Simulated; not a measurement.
Crystal: In2Se3.

```
In Se
1.0
     3.97541    0.00000    0.00000
     1.98610    3.44403    0.00000
     0.01644    0.02833    9.86408
In Se
2 3
Cartesian
  3.9765 2.2985 1.8705
  2.0014 1.1738 7.9936
  3.9893 2.3226 6.6715
  1.9886 1.1498 3.1926
  0.0000 0.0000 0.0000
```

The cell comes from a database or a generator and needn't be the stable form of this composition.

| Property | Result |
| --- | --- |
| Program | unnamed code |
| Task | relaxation of cell and atoms |
| Functional | revPBE |
| Dispersion | D3(BJ) |
| Potentials or basis | built-in PAW |
| Cutoff | 420 eV (not typed: the program's choice for these potentials) |
| k mesh | 8 × 8 × 3 |
| Occupations | fermi-dirac, width 0.05 eV |
| Spin | no spin polarisation |

At the start: volume 27.01 Å³/atom.

Where does the relaxation end?

It ends after 7 steps and the volume is 24.94 Å³/atom (-7.7 %); space group P-3m1 (No. 164, to 0.05 Å).

The path:
```tsv
step	energy change (eV)	largest force (eV/Å)	volume (Å³)
1	0.0000	0.2784	135.05
2	-0.0539	0.2666	127.05
3	-0.0877	0.0705	124.69
4	-0.0937	0.0241	124.70
5	-0.0939	0.0121	124.64
6	-0.0940	0.0006	124.68
7	-0.0921	0.0006	124.68
```

Final structure:
```yaml
crystal:
  lattice:
    - [3.95072, 0.00086, -0.00314]
    - [1.97451, 3.42201, -0.00627]
    - [0.00856, 0.01468, 9.22379]
  atoms:
    - { symbol: In, position: [0.66667, 0.66657, 0.20022] }
    - { symbol: In, position: [0.33333, 0.33343, 0.79978] }
    - { symbol: Se, position: [0.66667, 0.66686, 0.65282] }
    - { symbol: Se, position: [0.33333, 0.33314, 0.34718] }
    - { symbol: Se, position: [0.00000, 0.00000, 0.00000] }
```

Caveat: the plane-wave basis is chosen anew once the cell has moved, so the energies of steps on either side of that aren't comparable; pairwise dispersion overbinds metals, which lowers pressure and volume; the PAW data sets come from PBE, with cores solved anew for the run's functional, which leaves a small shift of forces and pressure.

The revPBE+D3(BJ) cell relaxation behind this (5 atoms in its input) took 2.3 min of wall time on 2 threads of Intel Xeon at 2.7 GHz, with a peak memory of 0.75 GiB. Launch command: `dft run input.yaml --threads 2 --pin off --max-ram 5632MiB --backend cpu --events-out ev --progress --plain --runs-dir out`. The host was shared with other jobs. The program was a development build.
